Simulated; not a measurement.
Polymorphs of Ta3Ge

All numbers below come from an electronic-structure code, DFT PBE, scalar-relativistic, plane waves, PAW. All cells share a 420 eV cutoff and Γ-centred k meshes spaced at most about 0.3 Å⁻¹ (about 0.25 or finer for metals, 2π included). No spin polarisation.

The zero of energy is the elements' standard structures at the same level; no fitted shifts are applied.

These are static total energies at zero pressure. Only the structures computed here compete, so a lower one can exist. Spin–orbit coupling, which can matter for Ta, is left out.

Invented guesses and database cells were relaxed alike, and ends that match in structure were merged. ΔE counts from the first row. Coordination counts Ta atoms around Ge (those within 1.25 times the shortest such distance or 1.15 times the sum of covalent radii; a plus sign parts nearer from farther groups). The ends were matched against large subsets of the Crystallography Open Database and the Materials Project, so a missing match doesn't prove that a structure is unreported.

```csv
#,reached from,type and space group,atoms,Å³/atom,coordination,ΔE (meV/atom),gap on mesh (eV),in databases
1,a Materials Project cell,P4_2/n (No. 86),32,17.5,Ge 9,0,0.00,Materials Project
2,random cell,P4/mmm (No. 123),4,17.4,Ge 10,104,0.00,no match
3,V3Rh type (Pm-3n),"A15, Pm-3n (No. 223)",8,17.3,Ge 12,127,0.00,no match
4,Cu3Pd type (P4/mmm),P4/mmm (No. 123),4,17.3,Ge 12,182,0.00,no match
5,LuIn3 type (Pm-3m),"Cu3Au (L1_2), Pm-3m (No. 221)",4,17.4,Ge 12,210,0.00,no match
6,EuCd3 type (Fm-3m),"BiF3 (D0_3), Fm-3m (No. 225)",4,17.4,Ge 8+6,384,0.00,no match
7,ReO3 type (Pm-3m),"anti-ReO3, Pm-3m (No. 221)",4,27.6,Ge 6,2384,0.00,no match
```

The lowest: Space group P4_2/n (No. 86), tetragonal, a = 10.313 Å, c = 5.269 Å. Ta on its first site is surrounded by 4 Ge at 2.62–2.71 Å, 2 Ta at 2.89–2.91 Å, 6 Ta at 3.10–3.21 Å and 3 Ta at 3.62–3.67 Å; Ta on its second site is surrounded by 2 Ge at 2.64–2.70 Å, 1 Ta at 2.69 Å and 11 Ta at 2.99–3.25 Å; Ta on its third site is surrounded by 2 Ge at 2.62–2.69 Å, 1 Ge at 2.88 Å, 10 Ta at 2.89–3.24 Å and 1 Ta at 3.62 Å; Ge has 8 Ta at 2.62–2.71 Å and 1 Ta at 2.88 Å. Its energy over the elements is −0.28 eV/atom. A negative formation energy is needed for stability but isn't enough: competing phases decide. Materials Project cells can be hypothetical, and an observed structure of this formula, if there is one, may be missing.

```cif
data_structure
_symmetry_space_group_name_H-M 'P4_2/n:1'
_symmetry_Int_Tables_number 86
_cell_length_a 10.3128
_cell_length_b 10.3128
_cell_length_c 5.2687
_cell_angle_alpha 90.000
_cell_angle_beta 90.000
_cell_angle_gamma 90.000
_cell_volume 560.35
loop_
_atom_site_label
_atom_site_type_symbol
_atom_site_symmetry_multiplicity
_atom_site_Wyckoff_symbol
_atom_site_fract_x
_atom_site_fract_y
_atom_site_fract_z
_atom_site_occupancy
Ta1 Ta 8 g 0.64952 0.51742 0.72035 1
Ta2 Ta 8 g 0.41478 0.09880 0.53251 1
Ta3 Ta 8 g 0.81191 0.71242 0.48563 1
Ge1 Ge 8 g 0.79631 0.97158 0.28315 1
```

The second: Space group P4/mmm (No. 123), tetragonal, a = 3.422 Å, c = 5.953 Å. Around Ta on a site of symmetry 4/mmm lie 8 Ta at 2.87 Å, 2 Ge at 2.98 Å and 4 Ta at 3.42 Å; Ta on a site of symmetry 4mm is surrounded by 4 Ge at 2.81 Å, 5 Ta at 2.85–2.87 Å, 1 Ta at 3.10 Å and 4 Ta at 3.42 Å; around Ge lie 10 Ta at 2.81–2.98 Å and 4 Ge at 3.42 Å. Counting Ta atoms around Ge, the first has Ge 9 and the second has Ge 10. Shaken at random and relaxed again, row 2 came back. Shaken at random and relaxed again, row 3 came back. Cells without such a test can be saddle points. Some candidate types were left out of the draw beforehand, so a known form may be missing.
